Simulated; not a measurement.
A trial cell of SnF₃, before relaxation:

```
CELL_PARAMETERS angstrom
4.69950 0.00000 0.00000
0.00000 3.67659 2.15457
0.00000 -3.67659 2.15457
ATOMIC_POSITIONS crystal
Sn 0.00000 0.43431 0.43431
F 0.50000 0.21506 0.61631
F 0.50000 0.61631 0.21506
F 0.50000 0.79485 0.79485
```

All numbers below come from DFT PBE, scalar-relativistic, plane waves, PAW. Cutoff 420 eV, Gaussian smearing, Γ-centred meshes. Cell and atoms relax first on a coarse mesh and then on a finer one. In between, the cell is made exact in the group found at 0.06 Å. In metals the finer mesh still leaves noise of several meV/atom or more. The steps can't lower the symmetry of their start. No spin polarisation.

A guess keeps its type if space group and coordination stay and the shape of the cell changes little (axis ratios within about 15 %, angles within 6°); the volume may change.

Q: Will the relaxed cell still be of the starting type?

A: It doesn't keep its type. The symmetry goes from Amm2 (No. 38) to P-62m (No. 189). The volume per atom grows by 18.4 %, from 18.6 to 22.0 Å³. The shortest distance goes from 2.20 Å (F–F) to 2.19 Å (Sn–F). Counting neighbours within 15 % of an atom's shortest distance, the start has F 4, Sn 6 and the end F 2, Sn 6. In detail, at the end Sn has 6 F at 2.19 Å; F is surrounded by 2 Sn at 2.19 Å and 2 F at 2.60 Å.

```
Sn F
1.0
     5.63502    0.00000    0.00000
    -2.81751    4.88007    0.00000
     0.00000    0.00000    3.20501
Sn F
1 3
Cartesian
  0.0000 0.0000 0.0000
  4.1353 0.0000 1.6025
  -2.0676 3.5813 1.6025
  0.7499 1.2988 1.6025
```

The last run used a 12×12×14 mesh (in the run's order of axes) for its 4-atom cell and Gaussian smearing of 0.10 eV. Weakly bound directions are ill-defined at this level, which has no dispersion term. An odd number of electrons in the primitive cell allows no gap without spin; a larger cell or a magnetic state could open one. A structure relaxed within its symmetry needn't be a true minimum. Another cell of SnF3 relaxed alike, in Fm-3m (a measured cell (COD)), lies 0.34 eV/atom lower, so this cell isn't the stable form at this level.

Wall time of the runs, where recorded: PBE single point (4 atoms), 4.6 s; PBE cell relaxation (5 runs, 4 to 8 atoms), 12 s to 4.5 min each. They ran on one thread of AMD EPYC 7R43 (Zen 3). Launch command: `dft run input.yaml --threads 1 --pin off --max-ram 2560MiB --backend cpu --events-out ev --progress --plain --runs-dir out`. The times give a sense of scale, and aren't a controlled comparison. The hosts were shared, so the times are rough. The program was a development build.
